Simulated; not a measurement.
What moves the gap on the k mesh of BAs?

```xyz
2
Lattice="0.0000 2.3885 2.3885 2.3885 0.0000 2.3885 2.3885 2.3885 0.0000" Properties=species:S:1:pos:R:3 pbc="T T T"
B     0.0000    0.0000    0.0000
As    3.5827    3.5827    3.5827
```

Atoms are numbered in the order listed.

The cell is COD entry 9008833, as deposited and not checked against the literature; nothing was relaxed.

These are results of DFT, PBE, all-electron LAPW, scalar-relativistic, not measurements.

Sampling and basis: a Γ-centred 15×15×15 k mesh, Fermi–Dirac smearing of 0.03 eV, basis error target 0.25 meV/atom, no spin polarisation.

Semilocal functionals give too small gaps.

In this reference run the gap on the k mesh is 1.19 eV. Each change below is made alone, on the same k mesh, with fractional coordinates held unless an atom is moved; x, y and z are the Cartesian axes.

(1) One change shifts the gap on the k mesh by -0.09 eV. Which?
A. volume scaled by 1.06
B. functional lda
C. equal xy, yz and zx engineering shear strains of +3 %
D. volume scaled by 0.98
E. functional r2scan
F. volume scaled by 1.01

Answers

(1) C. The others give: volume scaled by 1.06, +0.06 eV; volume scaled by 1.01, +0.01 eV; volume scaled by 0.98, -0.02 eV; functional r2scan, +0.18 eV; functional lda, -0.06 eV.

Timing: 7 timed runs behind this (inputs of 2 atoms) took 24 to 66 s of wall time each (median 30 s), on one thread of Arm Neoverse V2 or Intel Xeon Platinum 8488C (Sapphire Rapids), where recorded. Launch command of the longest: `dft run input.yaml --threads 1 --pin off --max-ram 3072MiB --backend cpu --events-out ev --progress --plain --runs-dir out`. Some hosts were shared with other jobs. The program was a development build.
